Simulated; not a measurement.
W under changes of volume

One of the cells (16.731 Å³/atom); the others are scaled copies at fixed shape and fractional positions:

```
W
1.0
     0.00000    2.03000    2.03000
     2.03000    0.00000    2.03000
     2.03000    2.03000    0.00000
W
1
Direct
  0.00000 0.00000 0.00000
```

This isn't the form of W at room conditions, which is bcc.

```yaml
Program: an electronic-structure code
Functional: r2SCAN
Potentials_or_basis: all-electron LAPW, scalar-relativistic
Cutoff: 253 eV (chosen from the basis error)
Basis_error_allowed: 0.001 eV/atom
k_mesh: 11 × 11 × 11
Occupations: fermi-dirac, width 0.05 eV
Spin: no spin polarisation
```

```csv
volume (Å³/atom),energy over the lowest point (meV/atom),pressure (GPa)
15.727,11.85,9.4
16.062,0.00,2.4
16.396,2.01,-3.8
16.731,?,?
17.065,41.07,-14.2
17.400,75.65,-18.6
17.735,118.99,-22.6
```

What does the run at 16.731 Å³/atom give?

Energy over the lowest point 16.17 meV/atom; pressure -9.3 GPa.

Worked out: A Birch-Murnaghan fit of order 3 (a polynomial in V^(-2/3)) to the other rows has its minimum at 16.18 Å³/atom with B0 = V·E''(V) = 304 GPa and B' = 4.7. It gives 16.12 meV/atom at 16.731 Å³/atom, against the run's 16.17, and -dE/dV = -9.5 GPa, against -9.3.

Energies are extrapolated to zero smearing.

Time and hardware: 7 timed runs behind this (r2SCAN single point) took 20 to 24 s of wall time each (median 21 s), on one thread of AMD EPYC 7571. Launch command: `dft run input.yaml --threads 1 --pin off --max-ram 3072MiB --backend cpu --events-out ev --progress --plain --runs-dir out`. The hosts were shared, so the times are rough. The program was a development build.
